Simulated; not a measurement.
**Cs2GeF6: one candidate structure**

Where does Cs2GeF6 go from the start given, structure reported for this formula (Fm-3m, No. 225)?

Computed with an electronic-structure code (DFT PBE, scalar-relativistic, plane waves, PAW, unless a step's input says otherwise).

**1. The system as given**

The structure is cubic, space group Fm-3m (No. 225). The conventional cell has a = 8.990 Å, b = 8.990 Å, c = 8.990 Å, α = 90.00°, β = 90.00°, γ = 90.00°. Around Cs (site symmetry -43m) lie 12 F at 3.21 Å. Around Ge (site symmetry m-3m) lie 6 F at 1.80 Å. F (site symmetry 4mm) has 1 Ge at 1.80 Å in its first shell of neighbours.

Structure file:

```xyz
9
Lattice="0.0000 4.4950 4.4950 4.4950 0.0000 4.4950 4.4950 4.4950 0.0000" Properties=species:S:1:pos:R:3 pbc="T T T"
Cs    2.2475    2.2475    2.2475
Cs    6.7425    6.7425    6.7425
Ge    0.0000    0.0000    0.0000
F     1.7980    4.4950    4.4950
F     4.4950    1.7980    4.4950
F     7.1920    4.4950    4.4950
F     4.4950    7.1920    4.4950
F     4.4950    4.4950    1.7980
F     4.4950    4.4950    7.1920
```

**2. A first look at the start**

input.yaml

```yaml
crystal:
  lattice:
    - [0.0, 4.495, 4.495]
    - [4.495, 0.0, 4.495]
    - [4.495, 4.495, 0.0]
  atoms:
    - { symbol: Cs, position: [0.25, 0.25, 0.25] }
    - { symbol: Cs, position: [0.75, 0.75, 0.75] }
    - { symbol: Ge, position: [0.0, 0.0, 0.0] }
    - { symbol: F, position: [0.8, 0.2, 0.2] }
    - { symbol: F, position: [0.2, 0.8, 0.2] }
    - { symbol: F, position: [0.2, 0.8, 0.8] }
    - { symbol: F, position: [0.8, 0.2, 0.8] }
    - { symbol: F, position: [0.2, 0.2, 0.8] }
    - { symbol: F, position: [0.8, 0.8, 0.2] }
basis:
  ecutwfc: 420
kpoints:
  mp_grid: { grid: [4, 4, 4] }
hamiltonian:
  xc: pbe
scf:
  occupations: { method: gaussian, width: 0.1 }
  lower_state_search: "off"
output:
  forces: true
  stress: true
  eigenvalues: true
```

Started as:

```sh
dft run input.yaml --threads 1 --pin off --max-ram 2560MiB --backend cpu --events-out ev --progress --plain --runs-dir out
```

Standard output, shortened:

```text
[...]
SCF converged after 7 iterations
Free energy (F): -20494.848370 eV
[...]
E sigma→0 (E₀):  -20494.848370 eV
Fermi energy:    4.049979 eV
[...]
--- Forces (eV/Å), atoms counted from 1 ---
  atom   1  Cs    -0.00000000     0.00000000    -0.00000000
  atom   2  Cs     0.00000000    -0.00000000    -0.00000000
  atom   3  Ge     0.00000000    -0.00000000     0.00000000
  atom   4  F      0.86787609    -0.00000000     0.00000000
  atom   5  F     -0.00000000     0.86787609    -0.00000000
  atom   6  F     -0.86787609     0.00000000    -0.00000000
  atom   7  F     -0.00000000    -0.86787609     0.00000000
  atom   8  F     -0.00000000    -0.00000000     0.86787609
[...]
--- Stress (GPa, compression-positive) ---
        3.835656       0.000000      -0.000000
        0.000000       3.835656      -0.000000
       -0.000000       0.000000       3.835656
  P = ⅓ Tr σ = 3.8357 GPa (38.357 kbar)
--- Band table (eV; the first three rows and the last of 8) ---
[...]
```

Wall time 4.4 s (1 thread of Arm Neoverse V2, shared host); peak memory 0.43 GiB.

The probe gives pressure 3.8 GPa, largest force 0.87 eV/Å, gap on this mesh 6.56 eV. 

**3. Coarse relaxation**

Changes to input.yaml since step 2:

```diff
@@ -28 +28,6 @@
   eigenvalues: true
+relax:
+  adjacent_minimum: "off"
+  f_tol: 0.04
+  max_steps: 70
+  cell: { stress_tol: 0.4 }
```

Started as:

```sh
dft run input.yaml --threads 1 --pin off --max-ram 2560MiB --backend cpu --events-out ev --progress --plain --runs-dir out
```

Standard output:

```text
Warning: RAYON_NUM_THREADS=1 ignored (pool sized by the plan → 1); use --threads N
Engine: dft, aarch64-unknown-linux-gnu
Pseudopotentials: kind: paw
Pseudopotential: Cs, paw, valence charge 9, recommended cutoff 420 eV (normal), Cs.paw
Pseudopotential: Ge, paw, valence charge 14, recommended cutoff 420 eV (normal), Ge.paw
Pseudopotential: F, paw, valence charge 7, recommended cutoff 420 eV (normal), F.paw
Functional definition: PBE
  parameter kappa = 0.804
  parameter beta = 0.06672455060314922
  exchange = pbe_x(kappa = kappa, mu = beta*pi^2/3)
  correlation = pbe_c(beta = beta)
Crystal: 9 atoms, lattice volume = 181.643 Å³
Basis set: ecut = 420 eV, 3527 PW (Γ), exchange–correlation on 90×90×90 points (8 copies of the dense FFT grid, shifted against one another)
Bands: 46, of which v1, the nominal top of the filled ones, is band 37 counted from 1 (36 counted from 0)
Symmetry: 48 space group operations
Space group: Fm-3m (ITA 225), of the structure as read, at distance tolerance 5.7e-5 Å
k-points: 8 of 64
Non-local potential: Cs, projectors of the file, l = 0: 3, l = 1: 2, l = 2: 2, l = 3: 2
Non-local potential: Ge, projectors of the file, l = 0: 2, l = 1: 2, l = 2: 3, l = 3: 1
Non-local potential: F, projectors of the file, l = 0: 2, l = 1: 2, l = 2: 1
PAW form: soft (Blöchl's): semilocal exchange-correlation on the pseudo side does not see the compensation charge
PAW one-centre angular grid: Cs, 194 points (default); XC on 64 Gauss nodes
PAW one-centre angular grid: Ge, 590 points (default); XC on 64 Gauss nodes
PAW one-centre angular grid: F, 110 points (default); XC on 64 Gauss nodes
Initial density: superposition of atomic densities (neutral atoms: chi_scale 0, normalization atom), corrected by the library's trained network
Initial wavefunctions: pseudopotential atomic-orbital guess
Functional: x = pbe(κ = 0.804, μ = 0.2195149727645171), c = pbe(β = 0.06672455060314922)
SCF iter   1: F=—  HF=-20494.845784 eV  |F-HF|=—  |Δ(HF+E_count)|=         —  Δρ=5.56e-4  dr2=2.28e-4  ethr=1.77e-3  ⟨swp⟩=8.8  Hψ=1585  notcnv=0
preconditioner: auto → Resta (q_TF=auto, 2.349 Å⁻¹)  ε∞=2.7  [insulator: Δε(μ)=6.552 eV  Ē_g=18.397 eV  σ=0.100 eV  W_gap=1.00  n_scr=50 (ndim 8)  ℏωp=23.7 eV  f_vac=0.193  D(μ)=0.00/eV (n_scr^D=0)  ε∞_Penn≈2.7]
SCF iter   2: F=—  HF=-20494.848083 eV  |F-HF|=—  |Δ(HF+E_count)|=   2.30e-3  Δρ=3.86e-4  dr2=1.44e-4  ethr=3.08e-7  ⟨swp⟩=3.0  Hψ=846  notcnv=0
SCF iter   3: F=—  HF=-20494.848170 eV  |F-HF|=—  |Δ(HF+E_count)|=   8.65e-5  Δρ=1.97e-4  dr2=2.73e-5  ethr=1.94e-7  ⟨swp⟩=2.0  Hψ=516  notcnv=0
SCF iter   4: F=—  HF=-20494.848372 eV  |F-HF|=—  |Δ(HF+E_count)|=   2.02e-4  Δρ=7.00e-5  dr2=5.94e-6  ethr=3.69e-8  ⟨swp⟩=2.0  Hψ=601  notcnv=0
SCF iter   5: F=—  HF=-20494.848370 eV  |F-HF|=—  |Δ(HF+E_count)|=   1.29e-6  Δρ=2.85e-5  dr2=1.08e-6  ethr=8.03e-9  ⟨swp⟩=2.2  Hψ=606  notcnv=0
SCF iter   6: F=—  HF=-20494.848370 eV  |F-HF|=—  |Δ(HF+E_count)|=   1.45e-7  Δρ=1.27e-5  dr2=1.70e-7  ethr=1.46e-9  ⟨swp⟩=2.0  Hψ=569  notcnv=0
SCF iter   7: F=-20494.848370 eV  HF=-20494.848370 eV  |F-HF|=6.91e-10  |Δ(HF+E_count)|=   1.81e-8  Δρ=1.61e-6  dr2=4.70e-9  ethr=1.35e-10  ⟨swp⟩=9.1  Hψ=1535  notcnv=0
SCF 1 converged in 7 iterations: F = -20494.848370 eV  dr2 = 4.70e-9
relax step   1: F+E_penalty+E_count = -20494.84837025 eV  Δ(F+E_penalty+E_count) = +0.000e0 eV  max|allowed force component| = 8.679e-1 eV/Å  Δτ_max = 0.0000 Å  P = +3.836 GPa  Ω = 181.643 Å³  (7 SCF iters, dr2 threshold 1.00e-7 eV, accepted)
Crystal: 9 atoms, lattice volume = 193.796 Å³
Basis set: ecut = 420 eV, 3767 PW (Γ), exchange–correlation on 90×90×90 points (8 copies of the dense FFT grid, shifted against one another)
Initial density: handed on by an earlier stage of this run
Initial wavefunctions: those handed on with the density
iter 1 solved again at ethr=4.30e-5 eV; its pass at ethr=3.10e-3 eV (dr2=3.19e-2 eV) is discarded
SCF iter   1: F=—  HF=-20494.927859 eV  |F-HF|=—  |Δ(HF+E_count)|=         —  Δρ=5.05e-3  dr2=3.21e-2  ethr=4.30e-5  ⟨swp⟩=2.0  Hψ=1718  notcnv=0
preconditioner: auto → Resta (q_TF=auto, 2.324 Å⁻¹)  ε∞=2.6  [insulator: Δε(μ)=6.330 eV  Ē_g=18.128 eV  σ=0.100 eV  W_gap=1.00  n_scr=50 (ndim 8)  ℏωp=22.9 eV  f_vac=0.220  D(μ)=0.00/eV (n_scr^D=0)  ε∞_Penn≈2.6]
SCF iter   2: F=—  HF=-20494.919000 eV  |F-HF|=—  |Δ(HF+E_count)|=   8.86e-3  Δρ=2.63e-3  dr2=7.12e-3  ethr=4.30e-5  ⟨swp⟩=2.0  Hψ=605  notcnv=0
SCF iter   3: F=—  HF=-20494.917112 eV  |F-HF|=—  |Δ(HF+E_count)|=   1.89e-3  Δρ=9.56e-4  dr2=1.80e-3  ethr=9.62e-6  ⟨swp⟩=2.5  Hψ=668  notcnv=0
SCF iter   4: F=—  HF=-20494.916468 eV  |F-HF|=—  |Δ(HF+E_count)|=   6.44e-4  Δρ=2.28e-4  dr2=1.07e-4  ethr=2.44e-6  ⟨swp⟩=2.1  Hψ=625  notcnv=0
SCF iter   5: F=—  HF=-20494.916614 eV  |F-HF|=—  |Δ(HF+E_count)|=   1.46e-4  Δρ=1.06e-4  dr2=1.29e-5  ethr=1.44e-7  ⟨swp⟩=2.0  Hψ=607  notcnv=0
SCF iter   6: F=—  HF=-20494.916604 eV  |F-HF|=—  |Δ(HF+E_count)|=   9.43e-6  Δρ=1.73e-5  dr2=1.29e-6  ethr=1.75e-8  ⟨swp⟩=2.0  Hψ=664  notcnv=0
SCF iter   7: F=-20494.916603 eV  HF=-20494.916603 eV  |F-HF|=1.34e-7  |Δ(HF+E_count)|=   1.38e-6  Δρ=4.39e-6  dr2=6.75e-8  ethr=1.22e-9  ⟨swp⟩=6.9  Hψ=1475  notcnv=0
SCF 2 converged in 7 iterations: F = -20494.916603 eV  dr2 = 6.75e-8
relax step   2: F+E_penalty+E_count = -20494.91660272 eV  Δ(F+E_penalty+E_count) = -6.823e-2 eV  max|allowed force component| = 4.566e-1 eV/Å  Δτ_max = 0.0204 Å  P = +0.975 GPa  Ω = 193.796 Å³  energy of the carried Pulay correction = -2.928e-2 eV  (7 SCF iters, dr2 threshold 9.00e-7 eV, accepted)
Crystal: 9 atoms, lattice volume = 191.372 Å³
Basis set: ecut = 420 eV, 3719 PW (Γ), exchange–correlation on 90×90×90 points (8 copies of the dense FFT grid, shifted against one another)
iter 1 solved again at ethr=2.20e-5 eV; its pass at ethr=3.10e-3 eV (dr2=1.63e-2 eV) is discarded
SCF iter   1: F=—  HF=-20494.953699 eV  |F-HF|=—  |Δ(HF+E_count)|=         —  Δρ=5.53e-3  dr2=1.63e-2  ethr=2.20e-5  ⟨swp⟩=1.1  Hψ=1671  notcnv=0
preconditioner: auto → Resta (q_TF=auto, 2.329 Å⁻¹)  ε∞=2.6  [insulator: Δε(μ)=6.068 eV  Ē_g=18.119 eV  σ=0.100 eV  W_gap=1.00  n_scr=50 (ndim 8)  ℏωp=23.1 eV  f_vac=0.206  D(μ)=0.00/eV (n_scr^D=0)  ε∞_Penn≈2.6]
SCF iter   2: F=—  HF=-20494.951297 eV  |F-HF|=—  |Δ(HF+E_count)|=   2.40e-3  Δρ=2.47e-3  dr2=1.78e-3  ethr=2.20e-5  ⟨swp⟩=2.0  Hψ=536  notcnv=0
SCF iter   3: F=—  HF=-20494.951489 eV  |F-HF|=—  |Δ(HF+E_count)|=   1.92e-4  Δρ=1.21e-3  dr2=4.51e-4  ethr=2.40e-6  ⟨swp⟩=3.0  Hψ=714  notcnv=0
SCF iter   4: F=—  HF=-20494.951702 eV  |F-HF|=—  |Δ(HF+E_count)|=   2.13e-4  Δρ=6.04e-5  dr2=1.49e-5  ethr=6.09e-7  ⟨swp⟩=2.0  Hψ=432  notcnv=0
SCF iter   5: F=—  HF=-20494.951697 eV  |F-HF|=—  |Δ(HF+E_count)|=   4.75e-6  Δρ=3.44e-5  dr2=3.18e-6  ethr=2.01e-8  ⟨swp⟩=2.2  Hψ=584  notcnv=0
SCF iter   6: F=-20494.951695 eV  HF=-20494.951695 eV  |F-HF|=2.33e-7  |Δ(HF+E_count)|=   1.47e-6  Δρ=9.08e-6  dr2=2.22e-7  ethr=1.22e-9  ⟨swp⟩=6.9  Hψ=1644  notcnv=0
SCF 3 converged in 6 iterations: F = -20494.951695 eV  dr2 = 2.22e-7
relax step   3: F+E_penalty+E_count = -20494.95169519 eV  Δ(F+E_penalty+E_count) = -3.509e-2 eV  max|allowed force component| = 4.597e-2 eV/Å  Δτ_max = 0.0247 Å  P = +0.107 GPa  Ω = 191.372 Å³  energy of the carried Pulay correction = -2.359e-2 eV  (6 SCF iters, dr2 threshold 9.00e-7 eV, accepted)
Crystal: 9 atoms, lattice volume = 191.172 Å³
iter 1 solved again at ethr=2.17e-7 eV; its pass at ethr=3.10e-3 eV (dr2=1.60e-4 eV) is discarded
SCF iter   1: F=—  HF=-20494.952349 eV  |F-HF|=—  |Δ(HF+E_count)|=         —  Δρ=5.74e-4  dr2=1.71e-4  ethr=2.17e-7  ⟨swp⟩=2.6  Hψ=1489  notcnv=0
preconditioner: auto → Resta (q_TF=auto, 2.329 Å⁻¹)  ε∞=2.6  [insulator: Δε(μ)=6.089 eV  Ē_g=18.138 eV  σ=0.100 eV  W_gap=1.00  n_scr=50 (ndim 8)  ℏωp=23.1 eV  f_vac=0.205  D(μ)=0.00/eV (n_scr^D=0)  ε∞_Penn≈2.6]
SCF iter   2: F=—  HF=-20494.952323 eV  |F-HF|=—  |Δ(HF+E_count)|=   2.60e-5  Δρ=2.56e-4  dr2=1.93e-5  ethr=2.17e-7  ⟨swp⟩=2.0  Hψ=556  notcnv=0
SCF iter   3: F=—  HF=-20494.952473 eV  |F-HF|=—  |Δ(HF+E_count)|=   1.50e-4  Δρ=1.25e-4  dr2=4.89e-6  ethr=2.61e-8  ⟨swp⟩=3.0  Hψ=722  notcnv=0
SCF iter   4: F=—  HF=-20494.952474 eV  |F-HF|=—  |Δ(HF+E_count)|=   5.30e-7  Δρ=6.54e-6  dr2=1.88e-7  ethr=6.61e-9  ⟨swp⟩=2.0  Hψ=432  notcnv=0
SCF iter   5: F=-20494.952474 eV  HF=-20494.952474 eV  |F-HF|=3.87e-8  |Δ(HF+E_count)|=   7.88e-8  Δρ=3.92e-6  dr2=4.34e-8  ethr=1.78e-10  ⟨swp⟩=5.6  Hψ=1485  notcnv=0
SCF 4 converged in 5 iterations: F = -20494.952474 eV  dr2 = 4.34e-8
relax step   4: F+E_penalty+E_count = -20494.95247381 eV  Δ(F+E_penalty+E_count) = -7.786e-4 eV  max|allowed force component| = 2.726e-3 eV/Å  Δτ_max = 0.0026 Å  P = +0.007 GPa  Ω = 191.172 Å³  energy of the carried Pulay correction = -2.312e-2 eV  (5 SCF iters, dr2 threshold 1.32e-7 eV, accepted)
Initial wavefunctions: pseudopotential atomic-orbital guess (no wavefunctions were taken with the density)
iter 1 solved again at ethr=3.41e-7 eV; its pass at ethr=3.10e-3 eV (dr2=2.52e-4 eV) is discarded
SCF iter   1: F=—  HF=-20494.968100 eV  |F-HF|=—  |Δ(HF+E_count)|=         —  Δρ=7.58e-4  dr2=9.63e-5  ethr=3.41e-7  ⟨swp⟩=3.0  Hψ=2512  notcnv=0
preconditioner: auto → Resta (q_TF=auto, 2.329 Å⁻¹)  ε∞=2.6  [insulator: Δε(μ)=6.074 eV  Ē_g=18.132 eV  σ=0.100 eV  W_gap=1.00  n_scr=50 (ndim 8)  ℏωp=23.1 eV  f_vac=0.205  D(μ)=0.00/eV (n_scr^D=0)  ε∞_Penn≈2.6]
SCF iter   2: F=—  HF=-20494.981016 eV  |F-HF|=—  |Δ(HF+E_count)|=   1.29e-2  Δρ=3.50e-4  dr2=2.49e-5  ethr=1.30e-7  ⟨swp⟩=2.0  Hψ=637  notcnv=0
SCF iter   3: F=—  HF=-20494.984786 eV  |F-HF|=—  |Δ(HF+E_count)|=   3.77e-3  Δρ=1.50e-4  dr2=3.00e-6  ethr=3.36e-8  ⟨swp⟩=2.5  Hψ=615  notcnv=0
SCF iter   4: F=—  HF=-20494.985720 eV  |F-HF|=—  |Δ(HF+E_count)|=   9.34e-4  Δρ=6.69e-6  dr2=1.17e-7  ethr=4.05e-9  ⟨swp⟩=3.0  Hψ=731  notcnv=0
SCF iter   5: F=—  HF=-20494.985720 eV  |F-HF|=—  |Δ(HF+E_count)|=   6.87e-7  Δρ=2.47e-6  dr2=2.15e-8  ethr=1.57e-10  ⟨swp⟩=2.1  Hψ=625  notcnv=0
SCF iter   6: F=-20494.985720 eV  HF=-20494.985720 eV  |F-HF|=5.93e-9  |Δ(HF+E_count)|=   6.02e-8  Δρ=9.83e-7  dr2=2.45e-9  ethr=7.78e-12  ⟨swp⟩=7.2  Hψ=1608  notcnv=0
SCF 5 converged in 6 iterations: F = -20494.985720 eV  dr2 = 2.45e-9
relax step   5: F+E_penalty+E_count = -20494.98571959 eV  Δ(F+E_penalty+E_count) = -3.325e-2 eV  max|allowed force component| = 3.942e-3 eV/Å  Δτ_max = 0.0000 Å  P = +0.342 GPa  Ω = 191.172 Å³  stress off target by 3.42e-1 GPa  SCF on the basis re-selected at this cell (its energy is not comparable with the rows above)  (6 SCF iters)
basis re-selected at this cell: Δ(F+E_penalty+E_count) = -3.325e-2 eV, ΔP = +0.335 GPa vs the last step (what re-selecting the basis moved, of the pressure what is left beyond the Pulay correction that the steps carried, after the strain that the cell walked since its last selection, with what the two solves' SCF thresholds leave and, on support functions, any second-order correction that the steps lacked; it is no measure of the basis error at this ecutwfc). This SCF's stress stands 3.42e-1 GPa from its target on what of the cell is left free (relax.cell.stress_tol is 4.00e-1 GPa) and its largest allowed force component is 3.94e-3 eV/Å (relax.f_tol is 4.00e-2 eV/Å): within both
SCF converged after 6 iterations
Free energy (F): -20494.985720 eV
Harris-Foulkes:  -20494.985720 eV  (|F-HF|=5.93e-9)
Internal energy: -20494.985720 eV  (E = F + TS)
E sigma→0 (E₀):  -20494.985720 eV
Fermi energy:    3.405291 eV
--- Per-component energies (eV) ---
  E_band       = -597.058416
  E_kinetic    = 1636.554447
  E_local      = -9280.180959  (includes V_loc(G=0)·N_el)
  E_nonlocal   = 926.696028
  E_hartree    = 3907.793706
  E_xc         = -903.237206
  E_vxc        = -931.881354  (∫ρ·V_xc dr)
  E_paw        = -13364.280781  (= ΣΔE_a)
  E_vpaw       = -763.846252  (= ΣTr[D̂ρ^β])
  E_aug_tail   = 0.012592  (compensation charges beyond the density's cutoff)
  E_ewald      = -3418.343546
  E_smearing   = -0.000000  (= −TS)
  E_closure    = 0.000000  (closes the sum)
  Σ components = -20494.985720   (vs F -20494.985720, Δ=0.00e0)
--- Forces (eV/Å), atoms counted from 1 ---
  atom   1  Cs    -0.00000000    -0.00000000    -0.00000000
  atom   2  Cs     0.00000000     0.00000000     0.00000000
  atom   3  Ge     0.00000000    -0.00000000    -0.00000000
  atom   4  F      0.00394206     0.00000000     0.00000000
  atom   5  F      0.00000000     0.00394206     0.00000000
  atom   6  F     -0.00394206    -0.00000000    -0.00000000
  atom   7  F     -0.00000000    -0.00394206    -0.00000000
  atom   8  F      0.00000000    -0.00000000     0.00394206
  atom   9  F     -0.00000000     0.00000000    -0.00394206
  max |Σ_I F_I| component: 1.73e-18 eV/Å
--- Stress (GPa, compression-positive) ---
        0.342098      -0.000000      -0.000000
       -0.000000       0.342098      -0.000000
       -0.000000      -0.000000       0.342098
  P = ⅓ Tr σ = 0.3421 GPa (3.421 kbar)
--- Band table (eV; the first three rows and the last of 8) ---
  k-point 0: bands = ["-22.1090", "-22.1090", "-21.4577", "-21.4577", "-21.4577", "-20.4552", "-19.5566", "-19.5566", "-19.5566", "-18.5209", "-18.5209", "-16.6826", "-16.6568", "-5.6220", "-3.9830", "-3.9830", "-3.9830", "-3.7085", "-3.7085", "-3.7085", "-2.4832", "-2.4832", "-2.4832", "-0.7837", "-0.7837", "-0.7837", "-0.5718", "-0.5718", "-0.2550", "-0.2550", "-0.2550", "-0.0966", "-0.0966", "-0.0966", "0.3571", "0.3571", "0.3571", "6.4513", "9.1954", "9.1954", "9.6284", "9.6284", "9.6284", "9.6727", "11.8942", "11.8942"]
  k-point 1: bands = ["-22.1092", "-22.1092", "-21.4577", "-21.4577", "-21.4577", "-20.4455", "-19.5656", "-19.5553", "-19.5553", "-18.5228", "-18.5228", "-16.6826", "-16.6657", "-5.6008", "-3.8964", "-3.8964", "-3.8009", "-3.6877", "-3.6877", "-3.5958", "-2.6107", "-2.5321", "-2.5321", "-1.0341", "-0.8887", "-0.8887", "-0.5946", "-0.5946", "-0.2678", "-0.2678", "-0.2398", "-0.2391", "-0.0979", "-0.0979", "0.3388", "0.3432", "0.3432", "6.8931", "9.2742", "9.5821", "9.5821", "10.0265", "10.0265", "10.1762", "11.6972", "11.6972"]
  k-point 2: bands = ["-22.1093", "-22.1093", "-21.4577", "-21.4577", "-21.4577", "-20.4356", "-19.5749", "-19.5540", "-19.5540", "-18.5246", "-18.5246", "-16.6805", "-16.6766", "-5.5790", "-3.7464", "-3.7464", "-3.7235", "-3.7235", "-3.5527", "-3.4721", "-2.7831", "-2.5873", "-2.5873", "-1.3205", "-0.9883", "-0.9883", "-0.6136", "-0.6136", "-0.3679", "-0.3032", "-0.3032", "-0.2219", "-0.0827", "-0.0827", "0.3193", "0.3277", "0.3277", "7.4318", "9.0034", "10.3382", "10.3382", "10.5742", "10.5742", "10.8119", "11.2026", "11.2026"]
  k-point 7: bands = ["-22.1097", "-22.1092", "-21.4577", "-21.4577", "-21.4577", "-20.4291", "-19.5640", "-19.5640", "-19.5592", "-18.5290", "-18.5228", "-16.6815", "-16.6815", "-5.5667", "-3.7819", "-3.6754", "-3.6441", "-3.6441", "-3.4426", "-3.3612", "-2.7183", "-2.6969", "-2.6969", "-1.2714", "-1.2714", "-1.1076", "-0.6791", "-0.6036", "-0.3296", "-0.3296", "-0.2142", "-0.2142", "-0.2140", "-0.1423", "0.2874", "0.3246", "0.3246", "7.6537", "9.5168", "9.7607", "9.7607", "10.5397", "10.5397", "10.7268", "11.6040", "11.6444"]
--- Relaxed structure (4 steps of the walk, 4 accepted, 1 SCFs on fresh bases) ---
  F+E_penalty+E_count = -20494.98571959 eV   max|allowed force component| = 3.942e-3 eV/Å   (the final SCF, on the basis selected at the relaxed cell)
  cell:  # Å, volume = 191.1724 Å³
    - [-4.9679877320732e-34, 4.5722685692136285, 4.5722685692136285]
    - [4.5722685692136285, -4.5220182804635645e-34, 4.5722685692136285]
    - [4.5722685692136285, 4.5722685692136285, -4.139865377996395e-34]
  atoms:
    - { symbol: Cs, position: [0.25, 0.25, 0.25] }
    - { symbol: Cs, position: [0.7500000000000001, 0.7500000000000001, 0.7500000000000001] }
    - { symbol: Ge, position: [2.0368153530811636e-19, -1.179208888625938e-19, -5.36004040284518e-20] }
    - { symbol: F, position: [0.7992309691525856, 0.20076903084741438, 0.20076903084741438] }
    - { symbol: F, position: [0.20076903084741438, 0.7992309691525856, 0.20076903084741438] }
    - { symbol: F, position: [0.20076903084741426, 0.7992309691525857, 0.7992309691525858] }
    - { symbol: F, position: [0.7992309691525857, 0.20076903084741426, 0.7992309691525858] }
    - { symbol: F, position: [0.20076903084741438, 0.20076903084741438, 0.7992309691525856] }
    - { symbol: F, position: [0.7992309691525857, 0.7992309691525857, 0.20076903084741426] }
```

It took 25 s on 1 thread of Arm Neoverse V2, shared host; peak memory 0.46 GiB.

Step by step:

```csv
step,energy from step 1 (eV/cell),largest force component (eV/Å),pressure (GPa),volume (Å³)
1,0.0000,0.8679,3.84,181.64
2,-0.0682,0.4566,0.98,193.80
3,-0.1033,0.0460,0.11,191.37
4,-0.1041,0.0027,0.01,191.17
5,-0.1374,0.0039,0.34,191.17
```

Step 1 is the start. Step 5 repeats the geometry before it on a plane-wave basis chosen anew for that cell, so its energy need not be comparable with the rows above.

Lengths and angles in the start's conventional setting:

|  | before | after | change |
| --- | --- | --- | --- |
| a (Å) | 8.990 | 9.145 | +1.7 % |
| b (Å) | 8.990 | 9.145 | +1.7 % |
| c (Å) | 8.990 | 9.145 | +1.7 % |
| volume (Å³/atom) | 20.18 | 21.24 | +5.2 % |
| shortest distance (Å) | 1.798 | 1.836 | +2.1 % |
| space group (0.01 Å) | Fm-3m | Fm-3m | same |

Forces and stress were held to the start's 48 operations: a distortion of lower symmetry was not tested.

(Part 1 of 2 ends here.)
